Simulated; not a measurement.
**Li3Sb**

Level of theory: DFT, PBEsol, scalar-relativistic, no spin polarisation; plane waves to 420 eV with PAW datasets, 8×8×8 k-mesh, Gaussian smearing of 0.05 eV. The datasets are the program's generated set soft_2.

```xyz
4
Lattice="0.0000 3.2442 3.2442 3.2442 0.0000 3.2442 3.2442 3.2442 0.0000" Properties=species:S:1:pos:R:3 pbc="T T T"
Li    3.2442    3.2442    3.2442
Li    1.6221    1.6221    1.6221
Li    4.8663    4.8663    4.8663
Sb    0.0000    0.0000    0.0000
```

The chain of runs began from a cell as deposited in COD, expanded in volume.

The cell has space group Fm-3m (read at 0.01 Å). In it the stress is -0.01, -0.01, -0.01, 0.00, 0.00, 0.00 GPa and the largest force component 0.000 eV/Å. Each change below starts from this cell, without further relaxation. Stress is in GPa, positive in compression, in the order xx, yy, zz, yz, xz, xy; energies are counted from the cell above.

Question: What happens when atom 4 (Sb) is moved by 0.05 Å along y?

Answer: The energy changes by 4.2 meV per cell, and the force on it along the shift is -0.169 eV/Å (−F/u = 3.38 eV/Å²). Stress: 0.02, 0.01, 0.02, 0.00, 0.00, 0.00.
```tsv
atom	Fx (eV/Å)	Fy	Fz
Li1	0.000	-0.004	0.000
Li2	0.000	0.087	0.000
Li3	0.000	0.087	0.000
Sb4	0.000	-0.169	0.000
```
In a harmonic crystal the energy would rise by −½F·u = ½ × 3.38 × 0.05² eV = 4.2 meV, which matches.

Question: What stress follows from an engineering strain of 2 % in xy, atoms carried along?

Answer: 0.00, 0.00, 0.00, 0.00, 0.00, -1.01 GPa; the energy changes by 4.3 meV per cell. The gap on the mesh goes from 0.72 eV to 0.66 eV.
The change of the stress over the strain gives a clamped-atom stiffness of about 51 GPa for this component.
In a harmonic crystal the energy would rise by V(½Cε² − σ₀ε), with σ₀ the stress of the unstrained cell, = 4.3 meV, which matches.

Kohn–Sham gaps of semilocal functionals lie under measured ones, often by a third or more. Spin–orbit coupling, which matters for such heavy elements, is left out.

The restoring force on displaced Sb is balanced almost entirely by the two tetrahedral Li atoms, at 0.087 eV/Å each, while the octahedral Li feels only -0.004 eV/Å. The tetrahedral sites lie closer to Sb, so short-range repulsion and electrostatic coupling are stronger there. The near-zero value for octahedral Li needn't mean a negligible interaction: all periodic images of Sb move together, and longitudinal and transverse contributions from its neighbours can largely cancel.

The gap fits the ionic picture of Li⁺ and Sb³⁻, with filled Sb 5p states forming the valence band. Its narrowing from 0.72 to 0.66 eV under shear probably reflects, at least in part, the lifting of the p degeneracy at the valence-band top, though a shift of the conduction-band edge could contribute as well.

Both distortions raise the energy, but the shear stiffness of about 51 GPa is an upper bound to the relaxed value within this method, because shear removes the symmetry constraint that holds the tetrahedral Li atoms at their ideal positions.

Time and hardware: 3 timed runs behind this (PBEsol single point; inputs of 4 atoms) took 2.9 to 5.1 s of wall time each, on 4 threads (processor not recorded). The program was a development build.
